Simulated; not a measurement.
NiPt:

```xyz
2
Lattice="1.3536 0.7815 4.2296 -1.3536 0.7815 4.2296 0.0000 -1.5630 4.2296" Properties=species:S:1:pos:R:3 pbc="T T T"
Pt    0.0000    0.0000    6.3445
Ni    0.0000    0.0000    0.0000
```

The cell comes from a database or a generator and needn't be the stable form of this composition.

Base run:

* Program: an electronic-structure code
* Functional: PBE
* Potentials or basis: built-in PAW
* Cutoff: 420 eV (not typed: the program's choice for these potentials)
* k mesh: 10 × 10 × 10
* Occupations: fermi-dirac, width 0.05 eV
* Spin: collinear spin, ferromagnetic start
* Starting moments: [0.0, 0.5] μB
* Fixed moment: 0.5 μB

Its results: pressure 1.9 GPa; site moments Pt +0.04; Ni +0.50 μB.

**Question.** After a change of settings the same cell gave: pressure 3.2 GPa; site moments Pt +0.36; Ni +0.88 μB. Which change was it?
A. fixed moment from 0.5 μB to 0.8 μB; moments at the start from [0.0, 0.5] to [0.0, 0.8]
B. fixed moment from 0.5 μB to 2 μB; moments at the start from [0.0, 0.5] to [0.0, 2.0]
C. fixed moment from 0.5 μB to 1.5 μB; moments at the start from [0.0, 0.5] to [0.0, 1.5]
D. fixed moment from 0.5 μB to 1.2 μB; moments at the start from [0.0, 0.5] to [0.0, 1.2]

**Answer.** D.

Caveats: the total moment is fixed, so each spin has its own Fermi level; the thresholds are loose for stress.

Run times: 7 timed runs behind this (PBE single point; inputs of 2 atoms) took 5.1 to 7.2 s of wall time each (median 5.8 s), on 2 threads of Arm Neoverse V2. Launch command: `dft run input.yaml --threads 2 --pin off --max-ram 5632MiB --backend cpu --events-out ev --progress --plain --runs-dir out`. The hosts were shared, so the times are rough. The program was a development build.
